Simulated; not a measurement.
# CuO (Cc): further runs

One crystal, CuO, is run at these levels: PBE, PBE+U; tasks: relaxation of cell and atoms.

Everything below comes from runs of the program. Logs are shortened: lines on timing, memory, paths and dates and some standing lists are left out, and cuts for length are marked.

**1. The crystal as given**

The structure is monoclinic, space group Cc (No. 9). The conventional cell has a = 4.689 Å, b = 3.427 Å, c = 5.132 Å, α = 90.00°, β = 99.65°, γ = 90.00°. Around Cu (site symmetry 1) lie 4 O at 1.91 to 2.02 Å. O (site symmetry 1) is surrounded by 4 Cu at 1.91 to 2.02 Å.

**2. Relaxation of cell and atoms, PBE**

input.yaml

```yaml
crystal:
  lattice:
    - [2.34464976, -1.71339982, 0.0]
    - [2.34464976, 1.71339982, 0.0]
    - [-0.86054991, 0.0, 5.05943948]
  atoms:
    - { symbol: Cu, position: [0.0032, 0.4968, 0.0] }
    - { symbol: Cu, position: [0.4968, 0.0032, 0.5] }
    - { symbol: O, position: [0.5714, 0.4056, 0.2537] }
    - { symbol: O, position: [0.4056, 0.5714, 0.7537] }
hamiltonian:
  xc: pbe
  pseudopotentials: { kind: paw }
kpoints:
  mp_grid: { grid: [10, 10, 5] }
scf:
  occupations: { method: fermi_dirac, width: 0.05 }
output:
  forces: true
  stress: true
  eigenvalues: true
relax:
  f_tol: 0.01
  max_steps: 40
  cell: { stress_tol: 0.05 }
```

Potentials or basis: built-in PAW.

On the command line:

```bash
> dft run input.yaml --threads 2 --pin off --max-ram 5632MiB --backend cpu --events-out ev --progress --plain --runs-dir out
```

Standard output:

```text
Warning: RAYON_NUM_THREADS=2 ignored (pool sized by the plan → 2); use --threads N
Engine: dft, aarch64-unknown-linux-gnu
Pseudopotentials: kind: paw
Pseudopotential: Cu, paw, valence charge 19, recommended cutoff 420 eV (normal), Cu.paw
Pseudopotential: O, paw, valence charge 6, recommended cutoff 420 eV (normal), O.paw
Functional definition: PBE
  parameter kappa = 0.804
  parameter beta = 0.06672455060314922
  exchange = pbe_x(kappa = kappa, mu = beta*pi^2/3)
  correlation = pbe_c(beta = beta)
Crystal: 4 atoms, lattice volume = 40.651 Å³
Basis set: ecut = 420 eV, 789 PW (Γ), exchange–correlation on 40×40×72 points (8 copies of the dense FFT grid, shifted against one another)
Bands: 30, of which v1, the nominal top of the filled ones, is band 25 counted from 1 (24 counted from 0)
Symmetry: 2 space group operations
Space group: Cc (ITA 9), of the structure as read, at distance tolerance 3.4e-5 Å
k-points: 141 of 500 (time reversal used)
Non-local potential: Cu, projectors of the file, l = 0: 3, l = 1: 2, l = 2: 3, l = 3: 1
Non-local potential: O, projectors of the file, l = 0: 2, l = 1: 2, l = 2: 1
PAW form: soft (Blöchl's): semilocal exchange-correlation on the pseudo side does not see the compensation charge
PAW one-centre angular grid: Cu, 590 points (default); XC on 64 Gauss nodes
PAW one-centre angular grid: O, 110 points (default); XC on 64 Gauss nodes
Initial density: superposition of atomic densities (neutral atoms: chi_scale 0, normalization atom), corrected by the library's trained network
Initial wavefunctions: pseudopotential atomic-orbital guess
Functional: x = pbe(κ = 0.804, μ = 0.2195149727645171), c = pbe(β = 0.06672455060314922)
SCF iter   1: F=—  HF=-14382.318322 eV  |F-HF|=—  |Δ(HF+E_count)|=         —  Δρ=4.82e-3  dr2=2.33e-3  ethr=1.77e-3  ⟨swp⟩=5.8  Hψ=14726  notcnv=0
preconditioner: auto → Kerker (q_TF=auto, 2.824 Å⁻¹)  [metal: Δε(μ)=0.018 eV  Ē_g=11.228 eV  σ=0.050 eV  W_gap=0.09  n_scr=20 (ndim 8)  ℏωp=34.0 eV  f_vac=0.000  D(μ)=2.34/eV (n_scr^D=26)]
SCF iter   2: F=—  HF=-14382.318000 eV  |F-HF|=—  |Δ(HF+E_count)|=   3.22e-4  Δρ=2.38e-3  dr2=7.08e-4  ethr=4.67e-6  ⟨swp⟩=2.0  Hψ=7718  notcnv=0
SCF iter   3: F=—  HF=-14382.317875 eV  |F-HF|=—  |Δ(HF+E_count)|=   1.25e-4  Δρ=3.75e-4  dr2=4.65e-5  ethr=1.42e-6  ⟨swp⟩=2.7  Hψ=5946  notcnv=0
SCF iter   4: F=—  HF=-14382.317863 eV  |F-HF|=—  |Δ(HF+E_count)|=   1.22e-5  Δρ=1.30e-4  dr2=6.08e-6  ethr=9.30e-8  ⟨swp⟩=2.0  Hψ=6638  notcnv=0
SCF iter   5: F=—  HF=-14382.317864 eV  |F-HF|=—  |Δ(HF+E_count)|=   9.15e-7  Δρ=4.60e-5  dr2=6.27e-7  ethr=1.22e-8  ⟨swp⟩=2.1  Hψ=6599  notcnv=0
SCF iter   6: F=—  HF=-14382.317864 eV  |F-HF|=—  |Δ(HF+E_count)|=   2.20e-7  Δρ=2.98e-5  dr2=2.34e-7  ethr=2.00e-10  ⟨swp⟩=5.1  Hψ=17979  notcnv=0
SCF iter   7: F=-14382.317864 eV  HF=-14382.317864 eV  |F-HF|=9.39e-9  |Δ(HF+E_count)|=   7.95e-8  Δρ=7.92e-6  dr2=1.39e-8  ethr=2.00e-10  ⟨swp⟩=4.7  Hψ=16279  notcnv=0
SCF 1 converged in 7 iterations: F = -14382.317864 eV  dr2 = 1.39e-8
relax step   1: F+E_penalty+E_count = -14382.31786399 eV  Δ(F+E_penalty+E_count) = +0.000e0 eV  max|allowed force component| = 6.291e-1 eV/Å  Δτ_max = 0.0000 Å  P = +5.696 GPa  Ω = 40.651 Å³  (7 SCF iters, dr2 threshold 1.00e-7 eV, accepted)
Crystal: 4 atoms, lattice volume = 41.956 Å³
Basis set: ecut = 420 eV, 815 PW (Γ), exchange–correlation on 40×40×72 points (8 copies of the dense FFT grid, shifted against one another)
Initial density: handed on by an earlier stage of this run
Initial wavefunctions: those handed on with the density
iter 1 solved again at ethr=1.29e-5 eV; its pass at ethr=3.10e-3 eV (dr2=6.47e-3 eV) is discarded
SCF iter   1: F=—  HF=-14382.386854 eV  |F-HF|=—  |Δ(HF+E_count)|=         —  Δρ=6.05e-3  dr2=6.74e-3  ethr=1.29e-5  ⟨swp⟩=2.1  Hψ=23185  notcnv=0
preconditioner: auto → Kerker (q_TF=auto, 2.809 Å⁻¹)  [metal: Δε(μ)=0.003 eV  Ē_g=11.079 eV  σ=0.050 eV  W_gap=0.01  n_scr=20 (ndim 8)  ℏωp=33.4 eV  f_vac=0.005  D(μ)=2.46/eV (n_scr^D=26)]
SCF iter   2: F=—  HF=-14382.386138 eV  |F-HF|=—  |Δ(HF+E_count)|=   7.16e-4  Δρ=2.81e-3  dr2=1.40e-3  ethr=1.29e-5  ⟨swp⟩=1.0  Hψ=4230  notcnv=0
SCF iter   3: F=—  HF=-14382.386137 eV  |F-HF|=—  |Δ(HF+E_count)|=   1.33e-6  Δρ=7.74e-4  dr2=1.80e-4  ethr=2.80e-6  ⟨swp⟩=2.0  Hψ=6096  notcnv=0
[... 195 lines left out ...]
Crystal: 4 atoms, lattice volume = 44.795 Å³
iter 1 solved again at ethr=1.12e-7 eV; its pass at ethr=3.10e-3 eV (dr2=5.58e-5 eV) is discarded
SCF iter   1: F=—  HF=-14382.572341 eV  |F-HF|=—  |Δ(HF+E_count)|=         —  Δρ=7.74e-4  dr2=6.22e-5  ethr=1.12e-7  ⟨swp⟩=2.0  Hψ=22797  notcnv=0
preconditioner: auto → LDOS  [metal: Δε(μ)=0.068 eV  Ē_g=11.069 eV  σ=0.050 eV  W_gap=0.31  n_scr=16 (ndim 8)  ℏωp=32.4 eV  f_vac=0.051  D(μ)=2.53/eV (n_scr^D=20)  β→1.0]
[... 21 lines left out ...]
SCF iter   3: F=—  HF=-14382.572486 eV  |F-HF|=—  |Δ(HF+E_count)|=   1.06e-7  Δρ=2.76e-5  dr2=1.79e-7  ethr=4.82e-11  ⟨swp⟩=5.7  Hψ=18327  notcnv=0
SCF iter   4: F=-14382.572486 eV  HF=-14382.572486 eV  |F-HF|=2.41e-8  |Δ(HF+E_count)|=   4.25e-8  Δρ=9.02e-6  dr2=1.73e-8  ethr=4.82e-11  ⟨swp⟩=3.0  Hψ=17000  notcnv=0
SCF 21 converged in 4 iterations: F = -14382.572486 eV  dr2 = 1.73e-8
relax step  21: F+E_penalty+E_count = -14382.57248597 eV  Δ(F+E_penalty+E_count) = -1.874e-5 eV  max|allowed force component| = 4.245e-4 eV/Å  Δτ_max = 0.0006 Å  P = +0.001 GPa  Ω = 44.805 Å³  energy of the carried Pulay correction = -3.764e-5 eV  (4 SCF iters, dr2 threshold 2.41e-8 eV, accepted)
iter 1 solved again at ethr=8.46e-8 eV; its pass at ethr=3.10e-3 eV (dr2=4.23e-5 eV) is discarded
SCF iter   1: F=—  HF=-14382.572665 eV  |F-HF|=—  |Δ(HF+E_count)|=         —  Δρ=5.70e-5  dr2=6.70e-8  ethr=8.46e-8  ⟨swp⟩=3.0  Hψ=26242  notcnv=0
preconditioner: auto → LDOS  [metal: Δε(μ)=0.072 eV  Ē_g=11.068 eV  σ=0.050 eV  W_gap=0.32  n_scr=16 (ndim 8)  ℏωp=32.3 eV  f_vac=0.050  D(μ)=2.53/eV (n_scr^D=20)  β→1.0]
SCF iter   2: F=—  HF=-14382.572571 eV  |F-HF|=—  |Δ(HF+E_count)|=   9.35e-5  Δρ=1.80e-5  dr2=7.89e-8  ethr=1.34e-10  ⟨swp⟩=2.0  Hψ=7796  notcnv=0
SCF iter   3: F=—  HF=-14382.572571 eV  |F-HF|=—  |Δ(HF+E_count)|=   1.82e-8  Δρ=6.70e-6  dr2=1.12e-8  ethr=1.34e-10  ⟨swp⟩=2.0  Hψ=7492  notcnv=0
SCF iter   4: F=—  HF=-14382.572571 eV  |F-HF|=—  |Δ(HF+E_count)|=   4.29e-9  Δρ=2.75e-6  dr2=2.31e-9  ethr=2.25e-11  ⟨swp⟩=2.0  Hψ=7113  notcnv=0
SCF iter   5: F=—  HF=-14382.572571 eV  |F-HF|=—  |Δ(HF+E_count)|=  3.58e-10  Δρ=1.86e-6  dr2=1.01e-9  ethr=4.63e-12  ⟨swp⟩=1.0  Hψ=4230  notcnv=0
SCF iter   6: F=—  HF=-14382.572571 eV  |F-HF|=—  |Δ(HF+E_count)|=  3.09e-11  Δρ=4.22e-7  dr2=5.09e-11  ethr=2.01e-12  ⟨swp⟩=2.4  Hψ=5444  notcnv=0
SCF iter   7: F=-14382.572571 eV  HF=-14382.572571 eV  |F-HF|=1.09e-11  |Δ(HF+E_count)|=  1.82e-12  Δρ=4.51e-8  dr2=4.86e-13  ethr=1.00e-12  ⟨swp⟩=4.0  Hψ=13048  notcnv=0
SCF 22 converged in 7 iterations: F = -14382.572571 eV  dr2 = 4.86e-13
relax step  22: F+E_penalty+E_count = -14382.57257142 eV  Δ(F+E_penalty+E_count) = -8.544e-5 eV  max|allowed force component| = 4.538e-4 eV/Å  Δτ_max = 0.0000 Å  P = +0.001 GPa  Ω = 44.805 Å³  stress off target by 2.22e-2 GPa  SCF on the basis re-selected at this cell (its energy is not comparable with the rows above)  (7 SCF iters)
basis re-selected at this cell: Δ(F+E_penalty+E_count) = -8.544e-5 eV, ΔP = +0.000 GPa vs the last step (what re-selecting the basis moved, of the pressure what is left beyond the Pulay correction that the steps carried, after the strain that the cell walked since its last selection, with what the two solves' SCF thresholds leave and, on support functions, any second-order correction that the steps lacked; it is no measure of the basis error at this ecutwfc). This SCF's stress stands 2.22e-2 GPa from its target on what of the cell is left free (relax.cell.stress_tol is 5.00e-2 GPa) and its largest allowed force component is 4.54e-4 eV/Å (relax.f_tol is 1.00e-2 eV/Å): within both
SCF converged after 7 iterations
Free energy (F): -14382.572571 eV
Harris-Foulkes:  -14382.572571 eV  (|F-HF|=1.09e-11)
Internal energy: -14382.551808 eV  (E = F + TS)
E sigma→0 (E₀):  -14382.562189 eV
Entropy (-TS):   -0.020764 eV (-5.191 meV/atom)
Fermi energy:    10.661540 eV
--- Per-component energies (eV) ---
  E_band       = -934.610702
  E_kinetic    = 941.012409
  E_local      = -10197.500065  (includes V_loc(G=0)·N_el)
  E_nonlocal   = 875.993883
  E_hartree    = 4413.622968
  E_xc         = -323.246294
  E_vxc        = -414.856335  (∫ρ·V_xc dr)
  E_paw        = -3637.408329  (= ΣΔE_a)
  E_vpaw       = -966.511961  (= ΣTr[D̂ρ^β])
  E_aug_tail   = 0.005515  (compensation charges beyond the density's cutoff)
  E_ewald      = -6455.031894
  E_smearing   = -0.020764  (= −TS)
  E_closure    = -0.000000  (closes the sum)
  Σ components = -14382.572571   (vs F -14382.572571, Δ=0.00e0)
--- Forces (eV/Å), atoms counted from 1 ---
  atom   1  Cu     0.00008220     0.00004886     0.00000218
  atom   2  Cu     0.00008220    -0.00004886     0.00000218
  atom   3  O     -0.00008221    -0.00045379    -0.00000229
  atom   4  O     -0.00008221     0.00045379    -0.00000229
  max |Σ_I F_I| component: 2.18e-7 eV/Å
--- Stress (GPa, compression-positive) ---
       -0.019871      -0.000000       0.004924
       -0.000000       0.022217       0.000000
        0.004924       0.000000       0.000518
  P = ⅓ Tr σ = 0.0010 GPa (0.010 kbar)
--- Band table (eV; the first three rows and the last of 141) ---
  k-point 0: bands = ["-102.0116", "-102.0113", "-59.5059", "-59.5059", "-59.4701", "-59.4647", "-59.1699", "-59.1699", "-9.0843", "-7.7782", "2.6267", "5.2803", "5.2855", "6.9886", "7.2169", "7.2173", "7.4395", "7.7363", "8.2394", "8.3161", "8.3182", "8.3328", "8.4235", "8.7977", "11.3469", "11.3529", "12.0299", "16.7104", "17.8974", "23.7749"]
  k-point 1: bands = ["-102.0115", "-102.0113", "-59.5059", "-59.5059", "-59.4696", "-59.4653", "-59.1699", "-59.1699", "-8.9793", "-7.9288", "3.0127", "5.2928", "5.2971", "6.8287", "7.0472", "7.0472", "7.1997", "7.4391", "8.3192", "8.3414", "8.4148", "8.6032", "8.6057", "8.7042", "11.1831", "11.1885", "12.5493", "15.7654", "19.1791", "23.9060"]
  k-point 2: bands = ["-102.0115", "-102.0114", "-59.5059", "-59.5059", "-59.4683", "-59.4666", "-59.1699", "-59.1699", "-8.6887", "-8.2910", "4.0533", "5.3147", "5.3165", "5.4738", "6.8485", "6.8486", "7.2787", "7.4029", "8.3640", "8.3763", "8.3920", "8.5098", "9.0510", "9.0526", "10.8593", "10.8619", "13.5598", "14.6312", "21.1802", "23.2227"]
  k-point 140: bands = ["-102.0104", "-102.0104", "-59.5166", "-59.5158", "-59.4655", "-59.4655", "-59.1783", "-59.1779", "-7.8328", "-7.6829", "4.6438", "4.6542", "5.2289", "5.2787", "5.2887", "5.4061", "7.7057", "7.9550", "8.3501", "8.3503", "8.7229", "8.7235", "9.3120", "9.3127", "9.7905", "10.5977", "14.0232", "15.3357", "20.8920", "20.9124"]
--- Relaxed structure (17 steps of the walk, 17 accepted, 5 SCFs on fresh bases) ---
  F+E_penalty+E_count = -14382.57257142 eV   max|allowed force component| = 4.538e-4 eV/Å   (the final SCF, on the basis selected at the relaxed cell)
  cell:  # Å, volume = 44.8051 Å³
    - [2.0820960714214207, -2.0832990239462346, 0.1650321271199664]
    - [2.0820960714214207, 2.0832990239462346, 0.1650321271199664]
    - [-0.4080684218925391, 0.0, 5.132357525343406]
  atoms:
    - { symbol: Cu, position: [-0.00574888828643365, 0.49424526573929495, 0.0018500389072017842] }
    - { symbol: Cu, position: [0.494245265739295, -0.005748888286433627, 0.5018500389072019] }
    - { symbol: O, position: [0.4942906929365123, 0.49421292961062635, 0.25184996109279817] }
    - { symbol: O, position: [0.49421292961062635, 0.4942906929365123, 0.7518499610927982] }
```

It took 3.4 min on 2 threads of Arm Neoverse V1, shared host; peak memory 0.42 GiB.

What came out:

```
Free energy                            : -14382.5726 eV
Relaxed volume                         : 11.20 Å³/atom
Relaxed cell                           : a = 2.950 Å, b = 2.950 Å, c = 5.149 Å, α = 90.01°, β = 90.01°, γ = 89.85°
Space group after relaxing (to 0.05 Å) : P4_2/mmc (No. 131)
Energy gained by relaxing              : 63.7 meV/atom
Ionic steps                            : 22
Pressure after relaxing                : 0.0 GPa
Band gap on the k mesh                 : none (metal or under the smearing width)
```

The path:
```
step  energy change (eV)  largest force (eV/Å)  volume (Å³)
   1              0.0000                0.7586        40.65
   2             -0.0683                0.5764        41.96
   3             -0.1282                0.2782        42.48
   4             -0.1546                0.0638        43.93
   5             -0.1618                0.0062        43.55
   6             -0.1622                0.0015        43.66
   7             -0.1622                0.0002        43.65
   8             -0.2094                0.0019        43.65
   9             -0.2286                0.0032        44.18
  10             -0.2335                0.0163        44.77
  11             -0.2352                0.0019        44.55
  12             -0.2349                0.0002        44.61
  13             -0.2350                0.0002        44.60
  14             -0.2483                0.0020        44.60
  15             -0.2516                0.0006        44.73
  16             -0.2520                0.0003        44.77
  17             -0.2520                0.0002        44.78
  18             -0.2540                0.0000        44.78
  19             -0.2544                0.0004        44.79
  20             -0.2546                0.0004        44.79
  21             -0.2546                0.0004        44.81
  22             -0.2547                0.0005        44.81
```

Final structure:
```cif
data_structure
_symmetry_space_group_name_H-M 'P 1'
_symmetry_Int_Tables_number 1
_cell_length_a 2.9500
_cell_length_b 2.9500
_cell_length_c 5.1486
_cell_angle_alpha 90.010
_cell_angle_beta 90.010
_cell_angle_gamma 89.854
_cell_volume 44.81
loop_
_atom_site_label
_atom_site_type_symbol
_atom_site_fract_x
_atom_site_fract_y
_atom_site_fract_z
_atom_site_occupancy
Cu1 Cu 0.99425 0.49425 0.00185 1
Cu2 Cu 0.49425 0.99425 0.50185 1
O1 O 0.49429 0.49421 0.25185 1
O2 O 0.49421 0.49429 0.75185 1
```

Caveat: the plane-wave basis is chosen anew once the cell has moved, so the energies of steps on either side of that aren't comparable; the pressure holds a Pulay correction of +0.6 GPa for the finite cutoff; the volume moved by +10 % from the deposited cell, more than functionals usually miss; the run has no spin polarisation; semilocal functionals often make such compounds metallic where correlation or magnetic order opens a gap, which also shifts bond lengths.

(Part 1 of 2 ends here.)
